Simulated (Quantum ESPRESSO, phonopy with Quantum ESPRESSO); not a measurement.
# KCl (Pm-3m): the LO frequency by hand

How high does the longitudinal optical mode of KCl (Pm-3m) lie, given the transverse one, the Born charge and ε∞?

Method: DFT LDA, scalar-relativistic, plane waves, PseudoDojo norm-conserving pseudopotentials, in Quantum ESPRESSO 7.5.

### 1. The relaxed structure

It takes space group Pm-3m (No. 221, cubic). Conventional cell: a = 3.635 Å, b = 3.635 Å, c = 3.635 Å, α = 90.00°, β = 90.00°, γ = 90.00°. Nearest to K lie 8 Cl at 3.15 Å. Cl has 8 K at 3.15 Å nearest. Farther neighbours and most contacts between anions are not listed.

Coordinates:

```
CELL_PARAMETERS angstrom
3.63538 0.00000 0.00000
0.00000 3.63538 0.00000
0.00000 0.00000 3.63538
ATOMIC_POSITIONS crystal
K 0.00000 0.00000 0.00000
Cl 0.50000 0.50000 0.50000
```

This is the cell after its relaxation at this level of theory, not the database cell from which that began.

### 2. What the response run gave

A linear-response run on the relaxed cell, with the response to an electric field; only its zone-centre results are used. Cutoff 72 Ry, k mesh 6×6×6.

Log:

```text
[banners, grids, parts of the stress and lines that vanish by symmetry left out]
Program PHONON v.7.5
     Reading xml data from directory:

[...]
Exchange-correlation= PW
                           (   1   4   0   0   0   0   0)
[...]
(   4 q-points):
[...]
kinetic-energy cut-off    =      72.0000  Ry
     charge density cut-off    =     288.0000  Ry
     convergence threshold     =      1.0E-18
[...]
Exchange-correlation= PW
                           (   1   4   0   0   0   0   0)
[...]
q = (   0.0000000   0.0000000   0.0000000 )
     49 Sym.Ops. (with q -> -q+G )
     G cutoff =  344.2941  (  26865 G-vectors)     FFT grid: ( 40, 40, 40)
     number of k points=    20
[...]
Mode symmetry, O_h (m-3m)  point group:
[...]
Dielectric constant
[...]
End of electric fields calculation
          Dielectric constant in cartesian axis
          (       2.835250881       0.000000000       0.000000000 )
          (       0.000000000       2.835250881       0.000000000 )
          (       0.000000000       0.000000000       2.835250881 )
          Effective charges (d Force / dE) in cartesian axis without acoustic sum rule applied (asr)
           atom    1  K     Mean Z*:        1.18480
      Ex  (        1.18480        0.00000        0.00000 )
      Ey  (        0.00000        1.18480        0.00000 )
      Ez  (        0.00000        0.00000        1.18480 )
           atom    2  Cl    Mean Z*:       -1.18882
      Ex  (       -1.18882        0.00000        0.00000 )
      Ey  (        0.00000       -1.18882        0.00000 )
      Ez  (        0.00000        0.00000       -1.18882 )
          Effective charges Sum: Mean:       -0.00402
[...]
Effective charges (d Force / dE) in cartesian axis with asr applied:
           atom    1  K     Mean Z*:        1.18681
[...]
atom    2  Cl    Mean Z*:       -1.18681
[...]
Representation #   1 modes #   1   2   3
[...]
End of self-consistent calculation
     Convergence has been achieved
     Representation #   2 modes #   4   5   6
[...]
End of self-consistent calculation
     Convergence has been achieved
[...]
Dielectric constant in cartesian axis
          (       2.835250881       0.000000000       0.000000000 )
          (       0.000000000       2.835250881       0.000000000 )
          (       0.000000000       0.000000000       2.835250881 )
          Effective charges (d Force / dE) in cartesian axis without acoustic sum rule applied (asr)
           atom    1  K     Mean Z*:        1.18480
[...]
End of self-consistent calculation
     Convergence has been achieved
     Representation #   3 mode #   4
[...]
Convergence has been achieved
     Representation #   4 modes #   5   6
[...]
Convergence has been achieved
[...]
q = (    0.000000000   0.000000000  -0.500000000 )
[...]
freq (    1) =       2.611589 [THz] =      87.113233 [cm-1]
     freq (    2) =       2.611589 [THz] =      87.113233 [cm-1]
     freq (    3) =       2.891950 [THz] =      96.465057 [cm-1]
     freq (    4) =       2.891950 [THz] =      96.465057 [cm-1]
     freq (    5) =       5.153527 [THz] =     171.903142 [cm-1]
     freq (    6) =       5.329991 [THz] =     177.789370 [cm-1]
[...]
Mode symmetry, D_4h(4/mmm) point group:
     freq (   1-   2) =         87.1  [cm-1]   --> E_u  X_5' M_5'
     freq (   3-   4) =         96.5  [cm-1]   --> E_g  X_5  M_5
     freq (   5-   5) =        171.9  [cm-1]   --> A_2u X_4' M_4'
     freq (   6-   6) =        177.8  [cm-1]   --> A_1g X_1  M_1
[...]
Mode symmetry, D_4h(4/mmm) point group:
[...]
Representation #   1 mode #   1
[...]
Convergence has been achieved
     Representation #   2 mode #   2
[...]
Convergence has been achieved
     Representation #   3 modes #   3   4
[...]
Convergence has been achieved
     Representation #   4 modes #   5   6
[...]
Convergence has been achieved
[...]
q = (    0.000000000  -0.500000000  -0.500000000 )
[...]
freq (    1) =       2.405684 [THz] =      80.244985 [cm-1]
     freq (    2) =       2.549203 [THz] =      85.032275 [cm-1]
     freq (    3) =       3.484420 [THz] =     116.227734 [cm-1]
     freq (    4) =       3.484420 [THz] =     116.227734 [cm-1]
     freq (    5) =       5.076322 [THz] =     169.327873 [cm-1]
     freq (    6) =       5.076322 [THz] =     169.327873 [cm-1]
[...]
Mode symmetry, D_4h(4/mmm) point group:
     freq (   1-   1) =         80.2  [cm-1]   --> A_2u X_4' M_4'
     freq (   2-   2) =         85.0  [cm-1]   --> B_1u X_2' M_2'
     freq (   3-   4) =        116.2  [cm-1]   --> E_u  X_5' M_5'
     freq (   5-   6) =        169.3  [cm-1]   --> E_u  X_5' M_5'
[...]
Mode symmetry, O_h (m-3m)  point group:
[...]
Representation #   1 modes #   1   2   3
[...]
End of self-consistent calculation
     Convergence has been achieved
     Representation #   2 modes #   4   5   6
[...]
End of self-consistent calculation
     Convergence has been achieved
[...]
q = (   -0.500000000  -0.500000000  -0.500000000 )
[...]
freq (    1) =       3.852601 [THz] =     128.508937 [cm-1]
     freq (    2) =       3.852601 [THz] =     128.508937 [cm-1]
     freq (    3) =       3.852601 [THz] =     128.508937 [cm-1]
     freq (    4) =       4.594613 [THz] =     153.259780 [cm-1]
     freq (    5) =       4.594613 [THz] =     153.259780 [cm-1]
     freq (    6) =       4.594613 [THz] =     153.259780 [cm-1]
[...]
Mode symmetry, O_h (m-3m)  point group:
     freq (   1-   3) =        128.5  [cm-1]   --> T_1u G_15  G_4-
     freq (   4-   6) =        153.3  [cm-1]   --> T_2g G_25' G_5+

   JOB DONE.
```

```tsv
quantity	value
cell volume Ω (Å³)	48.045
mass of K (u)	39.098
mass of Cl (u)	35.450
Born charge of K, raw (e)	1.185
Born charge of Cl, raw (e)	-1.189
ε∞	2.835
ω(TO) after the sum rule (cm⁻¹)	136.3
```

### 3. The calculation

The charges must sum to zero over the cell; taking off their mean, -0.002 e, leaves Z* = 1.187 e on K. In the polar mode K moves against Cl, so the reduced mass is μ = 39.10 × 35.45 / 74.55 = 18.592 u.

A longitudinal wave builds up a field that adds to the restoring force: ω(LO)² = ω(TO)² + 4π Z*² / (μ Ω ε∞), in Hartree atomic units. With μ = 33892 electron masses and Ω = 324.22 bohr³ the second term is 5.6810e-07 Ha², or 27365 cm⁻² (1 Ha = 219474.6 cm⁻¹).

So ω(LO) = √(18570 + 27365) = 214.3 cm⁻¹, and by the Lyddane-Sachs-Teller relation ε₀ = ε∞ (ω(LO)/ω(TO))² = 7.01.

### 4. Check against the program

The analysis program adds the same non-analytic term to the full matrix, here for q along (1 0 0).

Log:

```text
[banner, memory and clock lines left out]
Program DYNMAT v.7.5

     Reading Dynamical Matrix from file x.dyn1
     ...Force constants read
     ...epsilon and Z* read

     Polarizability (A^3 units)
     multiply by 0.620444 for Clausius-Mossotti correction
         7.016722    0.000000    0.000000
         0.000000    7.016722    0.000000
         0.000000    0.000000    7.016722

     IR activities are in (D/A)^2/amu units

# mode   [cm-1]    [THz]      IR
    1     -0.00   -0.0000    0.0000
    2     -0.00   -0.0000    0.0000
    3      0.00    0.0000    0.0000
    4    136.27    4.0853    1.7478
    5    136.27    4.0853    1.7478
    6    214.33    6.4253    1.7478
```

ε₀ comes from the program's run without a direction of q.

```tsv
quantity	by hand	program
ω(LO) (cm⁻¹)	214.3	214.3
ε₀	7.01	7.01
```

### 5. What came out

- TO mode: 136.3 cm⁻¹
- LO mode: 214.3 cm⁻¹
- static dielectric constant: 7.014

**Reading.** The LO mode of KCl (Pm-3m) lies at 214 cm⁻¹, 78 cm⁻¹ above the TO mode; the formula meets the program within 0.1 cm⁻¹, as it must for a cubic crystal with one polar mode. ω(LO)² − ω(TO)² goes with Z*²/ε∞: an error of 5 % in ε∞ would move the LO mode by 3.1 cm⁻¹, and semilocal functionals tend to overestimate ε∞. These are harmonic values at zero temperature, at the volume of this functional, for the structure held cubic; stability elsewhere in the zone is no part of this calculation.

Wall times in the study that this comes from, which may hold more runs than are used here (LDA, KCl, 2 atoms, k-mesh 6×6×6, cutoff 72 Ry), on shared hosts:

| program | run | q-mesh | hardware | runs | wall time |
| --- | --- | --- | --- | --- | --- |
| Quantum ESPRESSO's pw.x | SCF | – | 2 MPI ranks of Arm Neoverse V2 | 1 | 6.4 s |
| Quantum ESPRESSO's ph.x | phonons by linear response | 2×2×2 | 2 MPI ranks of Arm Neoverse V2 | 1 | 7.7 min |
| Quantum ESPRESSO's dynmat.x | zone-centre modes, IR and Raman | – | 1 thread of Arm Neoverse V2 | 2 | 0.47 to 0.5 s each |

Each time is that of one step. Some steps read the files of earlier runs, which need not all be listed here.

[Host names and launcher messages were left out of these logs when they were recorded.]

[Logs are printed without paths, hosts, clocks, repeated set-up lines and the standing remarks that a program may print on its own settings, such as how far it seeks lower states.]

[Hosts, paths, dates, database ids (printed as entryN), source tags and the programs' standing remarks are cut or masked in the printed files.]
